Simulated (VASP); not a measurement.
TiPt: equation of state with PBE

Crystal: TiPt.

```
CELL_PARAMETERS angstrom
3.19200 0.00000 0.00000
0.00000 3.19200 0.00000
0.00000 0.00000 3.19200
ATOMIC_POSITIONS crystal
Pt 0.00000 0.00000 0.00000
Ti 0.50000 0.50000 0.50000
```

```json
{
  "Program": "VASP 6.6.1",
  "Task": "equation of state",
  "Functional": "PBE",
  "Potentials or basis": "VASP PAW PBE potentials, release 64 (Pt, Ti_sv)",
  "Cutoff": "520 eV",
  "k mesh": "8 × 8 × 8",
  "Occupations": "fermi-dirac, width 0.05 eV",
  "Spin": "no spin polarisation"
}
```

```
Equilibrium volume                      : 16.08 Å³/atom
Bulk modulus                            : 182 GPa
Pressure derivative of the bulk modulus : 4.6
```

Energy against volume, from the lowest point:
```csv
volume (Å³/atom),energy (meV/atom)
15.286,23.50
15.611,7.36
15.936,0.00
16.261,0.50
16.587,8.05
16.912,21.84
17.237,41.24
```

All runs of the series together: 81 s on 1 thread of AMD EPYC 9R45 (Zen 5) (shared host).

Spin-orbit coupling is left out, which matters for the levels of Pt.
